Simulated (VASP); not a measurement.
A run of VASP 6.6.1 is set up as follows.

File INCAR:

```
SYSTEM = CeGe3Rh
ALGO = Normal
EDIFF = 1E-7
ENCUT = 520
GGA = PE
ISIF = 2
ISMEAR = -1
ISPIN = 2
LASPH = .True.
LCHARG = .False.
LMAXMIX = 6
LORBIT = 11
LREAL = .False.
LWAVE = .False.
MAGMOM = 1 0.6 0 0 0
NBANDS = 46
NELM = 150
PREC = Accurate
SIGMA = 0.05
```

Contents of KPOINTS:

```
k-points
0
Gamma
  9 9 9
  0 0 0
```

Contents of POSCAR:

```
CeGe3Rh
1.0
   -2.2017875300      2.2017875300      5.0263437900
    2.2017875300     -2.2017875300      5.0263437900
    2.2017875300      2.2017875300     -5.0263437900
Ce Rh Ge
1 1 3
Direct
    0.4221941100      0.4221941100      0.0000000000
    0.7612875100      0.7612875100      0.0000000000
    0.9993357700      0.9993357700      0.0000000000
    0.6579913000      0.1579913000      0.5000000000
    0.1579913000      0.6579913000      0.5000000000
```

Potentials or basis: VASP PAW PBE potentials, release 64 (Ce, Rh_pv, Ge_d).

Command:

```sh
$ cat potpaw_PBE.64/Ce/POTCAR potpaw_PBE.64/Rh_pv/POTCAR potpaw_PBE.64/Ge_d/POTCAR > POTCAR
$ mpirun -np 1 vasp_std > vasp.out
```

**Question.** Estimate the site moments.

**Answer.** Ce +0.67; Rh -0.03; Ge -0.00 μB.

**Question.** Estimate the band gap on the k mesh.

**Answer.** None (metal or under the smearing width).

**Question.** Predict the pressure.

**Answer.** 1.0 GPa.

**Question.** Predict the largest force.

**Answer.** 0.076 eV/Å.

Stress tensor (GPa, compression positive):
```
1.11 0.00 0.00
0.00 1.11 0.00
0.00 0.00 0.87
```

Caveat: the magnetic or orbital state may not be the lowest; spin-orbit coupling is left out, which moves the levels of the heavy elements; without U or exact exchange the f levels are misplaced, which can close gaps and shift moments and volumes. The state reached can hang on the start; a lower one may exist.

Time and hardware: the PBE single point behind this (5 atoms in its input) took 28 min on one MPI rank of AMD EPYC 9R45 (Zen 5). The host was shared, so the time is rough.
